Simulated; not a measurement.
The system is NiI2.

```xyz
3
Lattice="1.9460 1.1235 6.5447 -1.9460 1.1235 6.5447 0.0000 -2.2470 6.5447" Properties=species:S:1:pos:R:3 pbc="T T T"
I     0.0000    0.0000   14.7255
I     0.0000    0.0000    4.9085
Ni    0.0000    0.0000    0.0000
```

Base run:

| Property | Result |
| --- | --- |
| Program | unnamed code |
| Functional | PBEsol |
| Potentials or basis | all-electron LAPW, scalar-relativistic |
| Cutoff | 224 eV (chosen from the basis error) |
| Basis error allowed | 0.002 eV/atom |
| k mesh | 8 × 8 × 8 |
| Occupations | fermi-dirac, width 0.05 eV |
| Spin | collinear spin, ferromagnetic start |
| Starting moments | [0.0, 0.0, 1.0] μB |
| Hubbard terms | Ni d U = 8 eV |

Its results: band gap on the k mesh 1.35 eV, indirect (least direct gap 1.69 eV); pressure -0.3 GPa; net moment 2.00 μB per cell; site moments I +0.14; Ni +1.62 μB; largest force 0.550 eV/Å.

Task: The run is repeated on the same cell with these changes: hubbard terms from Ni d U = 8 eV to Ni d U = 2 eV. What comes out?

Result: Band gap on the k mesh 0.21 eV, indirect (least direct gap 0.61 eV); pressure -2.6 GPa; net moment 1.99 μB per cell; site moments I +0.25; Ni +1.33 μB; largest force 0.920 eV/Å.

Caveats: the magnetic state may not be the lowest; U is the effective U less J, on atomic orbitals that reach past the spheres; spin-orbit coupling is left out, which moves the levels of the heavy elements.

A k mesh can miss the band edges.

Run times: of two timed runs behind this (inputs of 3 atoms), the shorter needed 41 s of wall time and the longer 1.7 min, on 4 threads of Arm Neoverse V1. Launch command: `dft run input.yaml --threads 4 --pin off --max-ram 12288MiB --backend cpu --events-out ev --progress --plain --runs-dir out`. The hosts were shared, so the times are rough. The program was a development build.
